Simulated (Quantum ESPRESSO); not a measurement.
# PdRh (R-3m) in Quantum ESPRESSO: equation of state

How stiff is PdRh in PBEsol, and what volume does it want? The cell is scaled to several volumes.

Everything below comes from runs of Quantum ESPRESSO 7.5. Logs are shortened: lines on timing, memory, paths and dates and some standing lists are left out, and cuts for length are marked.

## (1) The structure

Symmetry: R-3m, No. 166, trigonal system. The conventional cell has a = 2.758 Å, b = 2.758 Å, c = 13.486 Å, α = 90.00°, β = 90.00°, γ = 120.00°. Pd (site symmetry -3m) has 6 Rh at 2.75 Å and 6 Pd at 2.76 Å as nearest neighbours. Rh (site symmetry -3m) has 6 Pd at 2.75 Å and 6 Rh at 2.76 Å as nearest neighbours.

The cell comes from a database or a generator and needn't be the stable form of this composition.

## (2) Single point, PBEsol, 13.92 Å³/atom

pw.in reads:

```
&CONTROL
  calculation = 'scf'
  prefix = 'pwscf'
  outdir = './tmp'
  pseudo_dir = './pseudo'
  tprnfor = .true.
  tstress = .true.
  disk_io = 'nowf'
/
&SYSTEM
  ibrav = 0
  nat = 2
  ntyp = 2
  ecutwfc = 45
  ecutrho = 360
  nbnd = 23
  occupations = 'smearing'
  smearing = 'fd'
  degauss = 0.00367493
/
&ELECTRONS
  conv_thr = 4d-10
  electron_maxstep = 120
  mixing_beta = 0.5
/
ATOMIC_SPECIES
Pd   106.4200 pd_pbesol_v1.4.uspp.F.UPF
Rh   102.9055 rh_pbesol_v1.4.uspp.F.UPF
CELL_PARAMETERS angstrom
   1.3510598284    0.7800347556    4.4034805867
  -1.3510598284    0.7800347556    4.4034805867
   0.0000000000   -1.5600695113    4.4034805867
ATOMIC_POSITIONS crystal
Pd     0.0000000000    0.0000000000    0.0000000000
Rh     0.5000000000    0.5000000000    0.5000000000
K_POINTS automatic
11 11 11 0 0 0
```

Potentials or basis: GBRV 1.5 PBEsol.

Run with:

```console
OMP_NUM_THREADS=1 mpirun -n 2 pw.x -nk 2 -in pw.in > pw.out
```

pw.out:

```text
This program is part of the open-source Quantum ESPRESSO suite
     for quantum simulation of materials; please cite
         "P. Giannozzi et al., J. Phys.:Condens. Matter 21 395502 (2009);
         "P. Giannozzi et al., J. Phys.:Condens. Matter 29 465901 (2017);
         "P. Giannozzi et al., J. Chem. Phys. 152 154105 (2020);
     in publications or presentations arising from this work. More details at

     Message from routine setup:
     using ibrav=0 with symmetry is DISCOURAGED, use correct ibrav instead

     K-points division:     npool     =       2
     Subspace diagonalization in iterative solution of the eigenvalue problem:
     a serial algorithm will be used

     G-vector sticks info
     --------------------
     sticks:   dense  smooth     PW     G-vecs:    dense   smooth      PW
     Sum        1241     615    227                21789     7667    1665

     Using Slab Decomposition

     bravais-lattice index     =            0
     lattice parameter (alat)  =       8.8282  a.u.
     unit-cell volume          =     187.9025 (a.u.)^3
     number of atoms/cell      =            2
     number of atomic types    =            2
     number of electrons       =        31.00
     number of Kohn-Sham states=           23
     kinetic-energy cutoff     =      45.0000  Ry
     charge density cutoff     =     360.0000  Ry
     scf convergence threshold =      4.0E-10
     mixing beta               =       0.5000
     number of iterations used =            8  plain     mixing
     Exchange-correlation= SLA  PW   PSX  PSC
                           (   1   4  10   8   0   0   0)

     celldm(1)=   8.828168  celldm(2)=   0.000000  celldm(3)=   0.000000
     celldm(4)=   0.000000  celldm(5)=   0.000000  celldm(6)=   0.000000

     crystal axes: (cart. coord. in units of alat)
               a(1) = (   0.289203   0.166971   0.942593 )
               a(2) = (  -0.289203   0.166971   0.942593 )
               a(3) = (   0.000000  -0.333943   0.942593 )

     reciprocal axes: (cart. coord. in units 2 pi/alat)
               b(1) = (  1.728889  0.998175  0.353634 )
               b(2) = ( -1.728889  0.998175  0.353634 )
               b(3) = (  0.000000 -1.996349  0.353634 )

     PseudoPot. # 1 for Pd read from file:
     pd_pbesol_v1.4.uspp.F.UPF
     Pseudo is Ultrasoft + core correction, Zval = 16.0
     Generated by new atomic code, or converted to UPF format
     Using radial grid of  887 points,  6 beta functions with:
                l(1) =   0
                l(2) =   0
                l(3) =   1
                l(4) =   1
                l(5) =   2
                l(6) =   2
     Q(r) pseudized with  8 coefficients,  rinner =    1.130   1.130   1.130
                                                       1.130   1.130

     PseudoPot. # 2 for Rh read from file:
     rh_pbesol_v1.4.uspp.F.UPF
     Pseudo is Ultrasoft + core correction, Zval = 15.0
     Generated by new atomic code, or converted to UPF format
     Using radial grid of  969 points,  7 beta functions with:
                l(1) =   0
                l(2) =   0
                l(3) =   1
                l(4) =   1
                l(5) =   2
                l(6) =   2
                l(7) =   2
     Q(r) pseudized with  8 coefficients,  rinner =    1.200   1.200   1.200
                                                       1.200   1.200

     atomic species   valence    mass     pseudopotential
     Pd               16.00   106.42000     Pd( 1.00)
     Rh               15.00   102.90550     Rh( 1.00)

     12 Sym. Ops., with inversion, found

   Cartesian axes

     site n.     atom                  positions (alat units)
         1        Pd     tau(   1) = (   0.0000000   0.0000000   0.0000000  )
         2        Rh     tau(   2) = (   0.0000000  -0.0000000   1.4138900  )

     number of k points=   146  Fermi-Dirac smearing, width (Ry)=  0.0037

     Number of k-points >= 100: set verbosity='high' to print them.

     Dense  grid:    21789 G-vectors     FFT dimensions: (  54,  54,  54)

     Smooth grid:     7667 G-vectors     FFT dimensions: (  40,  40,  40)

     Initial potential from superposition of free atoms

     starting charge      29.9999, renormalised to      31.0000

     negative rho (up, down):  1.286E-01 0.000E+00
     Starting wfcs are   24 randomized atomic wfcs

     Self-consistent Calculation

     iteration #  1     ecut=    45.00 Ry     beta= 0.50
     Davidson diagonalization with overlap
     ethr =  1.00E-02,  avg # of iterations =  5.0

     negative rho (up, down):  1.263E-01 0.000E+00

     total energy              =    -367.27748867 Ry
     estimated scf accuracy    <       4.84803460 Ry

     iteration #  2     ecut=    45.00 Ry     beta= 0.50
     Davidson diagonalization with overlap
     ethr =  1.00E-02,  avg # of iterations =  2.2

     negative rho (up, down):  1.313E-01 0.000E+00

     total energy              =    -368.16553550 Ry
     estimated scf accuracy    <      16.40740758 Ry

     iteration #  3     ecut=    45.00 Ry     beta= 0.50
     Davidson diagonalization with overlap
     ethr =  1.00E-02,  avg # of iterations =  2.0

     negative rho (up, down):  1.311E-01 0.000E+00

     total energy              =    -369.73329947 Ry
     estimated scf accuracy    <       0.51526026 Ry

     iteration #  4     ecut=    45.00 Ry     beta= 0.50
     Davidson diagonalization with overlap
     ethr =  1.66E-03,  avg # of iterations =  1.2

     negative rho (up, down):  1.312E-01 0.000E+00

     total energy              =    -369.78655551 Ry
     estimated scf accuracy    <       0.01157617 Ry

     iteration #  5     ecut=    45.00 Ry     beta= 0.50
     Davidson diagonalization with overlap
     ethr =  3.73E-05,  avg # of iterations =  4.3

     negative rho (up, down):  1.314E-01 0.000E+00

     total energy              =    -369.78592989 Ry
     estimated scf accuracy    <       0.00636967 Ry

     iteration #  6     ecut=    45.00 Ry     beta= 0.50
     Davidson diagonalization with overlap
     ethr =  2.05E-05,  avg # of iterations =  2.0

     negative rho (up, down):  1.314E-01 0.000E+00

     total energy              =    -369.78640494 Ry
     estimated scf accuracy    <       0.02888536 Ry

     iteration #  7     ecut=    45.00 Ry     beta= 0.50
     Davidson diagonalization with overlap
     ethr =  2.05E-05,  avg # of iterations =  1.0

     negative rho (up, down):  1.314E-01 0.000E+00

     total energy              =    -369.78824667 Ry
     estimated scf accuracy    <       0.00021185 Ry

     iteration #  8     ecut=    45.00 Ry     beta= 0.50
     Davidson diagonalization with overlap
     ethr =  6.83E-07,  avg # of iterations =  1.2

     negative rho (up, down):  1.314E-01 0.000E+00

     total energy              =    -369.78824892 Ry
     estimated scf accuracy    <       0.00003467 Ry

     iteration #  9     ecut=    45.00 Ry     beta= 0.50
     Davidson diagonalization with overlap
     ethr =  1.12E-07,  avg # of iterations =  1.0

     negative rho (up, down):  1.314E-01 0.000E+00

     total energy              =    -369.78825174 Ry
     estimated scf accuracy    <       0.00000005 Ry

     iteration # 10     ecut=    45.00 Ry     beta= 0.50
     Davidson diagonalization with overlap
     ethr =  1.74E-10,  avg # of iterations =  3.7

     negative rho (up, down):  1.314E-01 0.000E+00

     total energy              =    -369.78825176 Ry
     estimated scf accuracy    <       0.00000008 Ry

     iteration # 11     ecut=    45.00 Ry     beta= 0.50
     Davidson diagonalization with overlap
     ethr =  1.74E-10,  avg # of iterations =  1.0

     negative rho (up, down):  1.314E-01 0.000E+00

     total energy              =    -369.78825177 Ry
     estimated scf accuracy    <          2.1E-09 Ry

     iteration # 12     ecut=    45.00 Ry     beta= 0.50
     Davidson diagonalization with overlap
     ethr =  6.88E-12,  avg # of iterations =  1.0

     negative rho (up, down):  1.314E-01 0.000E+00

     total energy              =    -369.78825177 Ry
     estimated scf accuracy    <          9.5E-10 Ry

     iteration # 13     ecut=    45.00 Ry     beta= 0.50
     Davidson diagonalization with overlap
     ethr =  3.06E-12,  avg # of iterations =  1.0

     negative rho (up, down):  1.314E-01 0.000E+00

     End of self-consistent calculation

     Number of k-points >= 100: set verbosity='high' to print the bands.

     the Fermi energy is    20.5831 ev

!    total energy              =    -369.78825177 Ry
     estimated scf accuracy    <          2.2E-11 Ry
     smearing contrib. (-TS)   =      -0.00227369 Ry
     internal energy E=F+TS    =    -369.78597808 Ry

     The total energy is F=E-TS. E is the sum of the following terms:
     one-electron contribution =     -62.54349542 Ry
     hartree contribution      =      59.11055069 Ry
     xc contribution           =     -60.95128840 Ry
     ewald contribution        =    -305.40174495 Ry

     convergence has been achieved in  13 iterations

     negative rho (up, down):  1.314E-01 0.000E+00

     Forces acting on atoms (cartesian axes, Ry/au):

     atom    1 type  1   force =     0.00000000   -0.00000000   -0.00000000
     atom    2 type  2   force =    -0.00000000    0.00000000    0.00000000

     Total force =     0.000000     Total SCF correction =     0.000000

     Computing stress (Cartesian axis) and pressure

     negative rho (up, down):  1.314E-01 0.000E+00
          total   stress  (Ry/bohr**3)                   (kbar)     P=       25.25
   0.00014844   0.00000000  -0.00000000           21.84        0.00       -0.00
   0.00000000   0.00014844   0.00000000            0.00       21.84        0.00
   0.00000000   0.00000000   0.00021801            0.00        0.00       32.07

=------------------------------------------------------------------------------=
   JOB DONE.
=------------------------------------------------------------------------------=
```

Run time: 78 s. Hardware: 2 MPI ranks of Arm Neoverse V1, shared host; peak memory 0.32 GiB.

Results:

* Free energy: -5031.2255 eV
* Pressure: 2.5 GPa
* Band gap on the k mesh: none (metal or under the smearing width)

## (3) Single point, PBEsol, 14.22 Å³/atom

pw.in: that of step 2 with these lines changed.

```diff
@@ -29,5 +29,5 @@
 CELL_PARAMETERS angstrom
-   1.3510598284    0.7800347556    4.4034805867
-  -1.3510598284    0.7800347556    4.4034805867
-   0.0000000000   -1.5600695113    4.4034805867
+   1.3605746477    0.7855281391    4.4344920351
+  -1.3605746477    0.7855281391    4.4344920351
+   0.0000000000   -1.5710562783    4.4344920351
 ATOMIC_POSITIONS crystal
```

Potentials or basis: GBRV 1.5 PBEsol.

Run with:

```console
OMP_NUM_THREADS=1 mpirun -n 2 pw.x -nk 2 -in pw.in > pw.out
```

It took 73 s on 2 MPI ranks of Arm Neoverse V1, shared host; peak memory 0.32 GiB.

The run converged. Its results:

```
Free energy            : -5031.2257 eV
Pressure               : -2.7 GPa
Band gap on the k mesh : none (metal or under the smearing width)
```

## (4) Single point, PBEsol, 14.51 Å³/atom

pw.in: that of step 3 with these lines changed.

```diff
@@ -29,5 +29,5 @@
 CELL_PARAMETERS angstrom
-   1.3605746477    0.7855281391    4.4344920351
-  -1.3605746477    0.7855281391    4.4344920351
-   0.0000000000   -1.5710562783    4.4344920351
+   1.3699582177    0.7909457458    4.4650757053
+  -1.3699582177    0.7909457458    4.4650757053
+   0.0000000000   -1.5818914915    4.4650757053
 ATOMIC_POSITIONS crystal
```

Run with:

```console
OMP_NUM_THREADS=1 mpirun -n 2 pw.x -nk 2 -in pw.in > pw.out
```

Wall time 73 s (2 MPI ranks of Arm Neoverse V1, shared host); peak memory 0.34 GiB.

The run converged. Its results:

* Free energy: -5031.2079 eV
* Pressure: -7.3 GPa
* Band gap on the k mesh: none (metal or under the smearing width)

## (5) Single point, PBEsol, 14.81 Å³/atom

pw.in: that of step 4 with these lines changed.

```diff
@@ -29,5 +29,5 @@
 CELL_PARAMETERS angstrom
-   1.3699582177    0.7909457458    4.4650757053
-  -1.3699582177    0.7909457458    4.4650757053
-   0.0000000000   -1.5818914915    4.4650757053
+   1.3792149729    0.7962901359    4.4952460509
+  -1.3792149729    0.7962901359    4.4952460509
+   0.0000000000   -1.5925802718    4.4952460509
 ATOMIC_POSITIONS crystal
```

Run with:

```console
OMP_NUM_THREADS=1 mpirun -n 2 pw.x -nk 2 -in pw.in > pw.out
```

It took 78 s on 2 MPI ranks of Arm Neoverse V1, shared host; peak memory 0.34 GiB.

Results (log left out):

```yaml
Free_energy: -5031.1742 eV
Pressure: -11.3 GPa
Band_gap_on_the_k_mesh: none (metal or under the smearing width)
```

## (6) Single point, PBEsol, 15.11 Å³/atom

pw.in: that of step 5 with these lines changed.

```diff
@@ -29,5 +29,5 @@
 CELL_PARAMETERS angstrom
-   1.3792149729    0.7962901359    4.4952460509
-  -1.3792149729    0.7962901359    4.4952460509
-   0.0000000000   -1.5925802718    4.4952460509
+   1.3883491131    0.8015637342    4.5250167599
+  -1.3883491131    0.8015637342    4.5250167599
+   0.0000000000   -1.6031274684    4.5250167599
 ATOMIC_POSITIONS crystal
```

Potentials or basis: GBRV 1.5 PBEsol.

Run with:

```console
OMP_NUM_THREADS=1 mpirun -n 2 pw.x -nk 2 -in pw.in > pw.out
```

Run time: 79 s. Hardware: 2 MPI ranks of Arm Neoverse V1, shared host; peak memory 0.34 GiB.

It converged, with:

```
Free energy            : -5031.1267 eV
Pressure               : -14.8 GPa
Band gap on the k mesh : none (metal or under the smearing width)
```

## (7) Single point, PBEsol, 15.40 Å³/atom

pw.in: that of step 6 with these lines changed.

```diff
@@ -29,5 +29,5 @@
 CELL_PARAMETERS angstrom
-   1.3883491131    0.8015637342    4.5250167599
-  -1.3883491131    0.8015637342    4.5250167599
-   0.0000000000   -1.6031274684    4.5250167599
+   1.3973646197    0.8067688394    4.5544008090
+  -1.3973646197    0.8067688394    4.5544008090
+   0.0000000000   -1.6135376787    4.5544008090
 ATOMIC_POSITIONS crystal
```

Run with:

```console
OMP_NUM_THREADS=1 mpirun -n 2 pw.x -nk 2 -in pw.in > pw.out
```

Run time: 75 s. Hardware: 2 MPI ranks of Arm Neoverse V1, shared host; peak memory 0.34 GiB.

It converged, with:

```
Free energy            : -5031.0672 eV
Pressure               : -17.8 GPa
Band gap on the k mesh : none (metal or under the smearing width)
```

## (8) Single point, PBEsol, 15.70 Å³/atom

pw.in: that of step 7 with these lines changed.

```diff
@@ -29,5 +29,5 @@
 CELL_PARAMETERS angstrom
-   1.3973646197    0.8067688394    4.5544008090
-  -1.3973646197    0.8067688394    4.5544008090
-   0.0000000000   -1.6135376787    4.5544008090
+   1.4062652712    0.8119076329    4.5834105134
+  -1.4062652712    0.8119076329    4.5834105134
+   0.0000000000   -1.6238152659    4.5834105134
 ATOMIC_POSITIONS crystal
```

Run with:

```console
OMP_NUM_THREADS=1 mpirun -n 2 pw.x -nk 2 -in pw.in > pw.out
```

Run time: 79 s. Hardware: 2 MPI ranks of Arm Neoverse V1, shared host; peak memory 0.36 GiB.

The run converged. Its results:

```
Free energy            : -5030.9971 eV
Pressure               : -20.4 GPa
Band gap on the k mesh : none (metal or under the smearing width)
```

## (9) Equation of state, PBEsol

Potentials or basis: GBRV 1.5 PBEsol.

No new run: the results of the series are fitted here.

What came out:

```yaml
Equilibrium_volume: 14.07 Å³/atom
Bulk_modulus_at_fixed_shape_and_positions: 248 GPa
Pressure_derivative_of_the_bulk_modulus: 5.4
```

Energy against volume, from the lowest point:
```tsv
volume (Å³/atom)	energy (meV/atom)
13.922	0.14
14.218	0.00
14.515	8.92
14.811	25.75
15.107	49.50
15.403	79.29
15.699	114.32
```

Caveat: the cell was scaled at fixed shape and fractional positions, which overstates the stiffness of a crystal with free parameters, most of all of layers and chains.
